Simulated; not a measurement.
**ThRu₃B₂**

The computed numbers are results of PBE, scalar-relativistic (no spin polarisation) in a plane-wave PAW code at 420 eV, 6×6×10 k-mesh, Gaussian smearing of 0.05 eV; PAW files: the program's generated set soft_2.

```yaml
crystal:
  lattice:
    - [5.54528, 0.00000, 0.00000]
    - [-2.77264, 4.80236, 0.00000]
    - [0.00000, 0.00000, 3.07412]
  atoms:
    - { symbol: Th, position: [0.00000, 0.00000, 0.00000] }
    - { symbol: B, position: [0.33333, 0.66667, 0.00000] }
    - { symbol: B, position: [0.66667, 0.33333, 0.00000] }
    - { symbol: Ru, position: [0.50000, 0.00000, 0.50000] }
    - { symbol: Ru, position: [0.50000, 0.50000, 0.50000] }
    - { symbol: Ru, position: [0.00000, 0.50000, 0.50000] }
```

The chain of runs began from a cell as deposited in COD, expanded in volume.

Cell and atoms are those of this level's equilibrium.

Path: Γ–M–K–Γ–A–L–H–A | L–M | H–K, with Γ = (0.000, 0.000, 0.000), M = (0.500, 0.000, 0.000), K = (0.333, 0.333, 0.000), A = (0.000, 0.000, 0.500), L = (0.500, 0.000, 0.500), H = (0.333, 0.333, 0.500) in reciprocal vectors of the calculation's cell.

Task: Is it a metal or an insulator, and if it has a gap, where are the band edges on this path?

Result: A metal: bands cross the Fermi level.

Bands as a text map, energy in eV from the Fermi level (dashes), each leg drawn with the same width:
```
  4.86 |      ****      **                *       *          * * ****  *   
  4.57 |    **    ****** *     *                 * *        *   *    *  ***
  4.29 |****  *********** *****          *********  *     **  *  **   *****
  4.00 |     ********  * *        **************************** ******    * 
  3.71 |   *****************     **    *  ****       ***  *********  ******
  3.43 |***** ***         *****************          *****  *******   *    
  3.14 |************************    ****** ***************** ** ***********
  2.86 |**********************  * **      ****      *     *********   *****
  2.57 |  *       **********                  ******         * **  ***    *
  2.29 |  **************** *     *        ******** *      *********  ******
  2.00 |**********      *************** **          ** ***  * *  ** **     
  1.71 |****              *******      *  *********** *   ** *     *       
  1.43 |                           *     *           *     ***      *  *   
  1.14 |                       **   *************************  *   *       
  0.86 |                      * ******* ************** *****  *    ***  *  
  0.57 |                      *        *     *******  *            *  **   
  0.29 |******             ****  *       ****       **    **   **       ** 
  0.00 |**********************-*------****-----------***--------***-*----**
 -0.29 |  ****     ****** **  * * *  ***  *******   * * * *******         *
 -0.57 |    ****************   * **** * **     ******  * *  *  ********  **
 -0.86 |************************* ** ***       **********   * *  ******** *
 -1.14 |  ** **         ** *     *********   *****   *****   *  *    *  ** 
 -1.43 |   ** ******   ** *        **** ********   *   *********  *  * *   
 -1.71 |**** *********** * ***    * **********      * *************   *  **
 -2.00 |    *    **     * *   *    * *****           ****   ****      ***  
 -2.29 |     *     *   * *       ******* *****      ** * ***  **     *  *  
 -2.57 |      *     **  *      * **   * **    ******* ***    *     **  * * 
 -2.86 |       *********        *      *  *******  * *    ***  ****   *   *
        Γ      M      K      Γ      A      L      H      AL       MH      K
```

Scalar-relativistic only: spin–orbit splittings of the heavy atoms' levels are missing.

The PBE single point behind this (6 atoms in its input) took 23 s of wall time on 4 threads of Arm Neoverse V1, with a peak memory of 0.65 GiB. Command: `dft run input.yaml --threads 4 --pin off --max-ram 8192MiB --backend cpu --events-out ev --progress --plain --runs-dir out`. The host was shared, so the time is rough. The program was a development build.
